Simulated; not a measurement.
**Eu vacancy in EuCuSn2, calculated**

Computed with a plane-wave PAW code (scalar-relativistic, PAW set soft_2): PBEsol, collinear spin, 420 eV cutoff, k-mesh 4×4×2 shifted by half a step.

The relaxed host crystal (no gap at this level of theory):

```
Cu Eu Sn
1.0
     2.20499   -9.49871    0.00000
     2.20499    9.49871    0.00000
     0.00000    0.00000    4.48548
Cu Eu Sn
2 2 4
Direct
  0.17455 0.82545 0.75000
  0.82545 0.17455 0.25000
  0.60800 0.39200 0.25000
  0.39200 0.60800 0.75000
  0.24910 0.75090 0.25000
  0.75090 0.24910 0.75000
  0.04321 0.95679 0.75000
  0.95679 0.04321 0.25000
```

Supercell of 16 atoms, rows of the matrix [[1,1,1],[1,1,-1],[-1,0,0]] times the cell vectors; Eu vacancy at (0.608, 0.392, 0.250) in fractions of the cell above. Atoms are relaxed at the host's cell, from a start shaken by 0.03 Å near the defect. The cell loses 1 of its 4 Eu, so this is a heavily defective crystal.

Nearest atoms to the empty Eu site: in the perfect crystal Sn 3.38 Å, Sn 3.38 Å, Cu 3.39 Å, Cu 3.39 Å, Sn 3.47 Å, Sn 3.47 Å, Sn 3.52 Å, Sn 3.52 Å; relaxed Sn 2.80 Å, Sn 2.83 Å, Cu 3.35 Å, Cu 3.37 Å, Sn 3.43 Å, Sn 3.43 Å, Sn 3.46 Å, Sn 3.56 Å.

```json
{"charge": "0", "moment of the cell (μB)": "20.61", "gap of the cell on the mesh (eV)": "0.00"}
```

At charge 0 the unpaired electrons sit on atoms with moments (μB): 3 Eu of 6.76.

Formation energy of the neutral defect: 3.00 eV, taking atoms from and to the elements' standard states (no corrections for gases), so it belongs to those chemical potentials alone.

Caveats: 4f shell without a U, which puts 4f levels too near the Fermi level; open f or d shells may hold a state above the lowest; small supercell, so energies and levels can be off by tenths of an eV; one random start near the defect, so other minima are possible.

Wall times, where recorded: PBEsol single point (16 atoms), 13 s; PBEsol cell relaxation (8 atoms), 2.3 min; PBEsol relaxation (15 atoms), 6.2 min. They ran on 8 threads of Intel Xeon 6975P-C (Granite Rapids). Launch command: `dft run input.yaml --threads 8 --pin off --max-ram 14336MiB --backend cpu --events-out ev --progress --plain --runs-dir out`. Each time covers all that its run computed. The machines were shared with other jobs. The program was a development build.
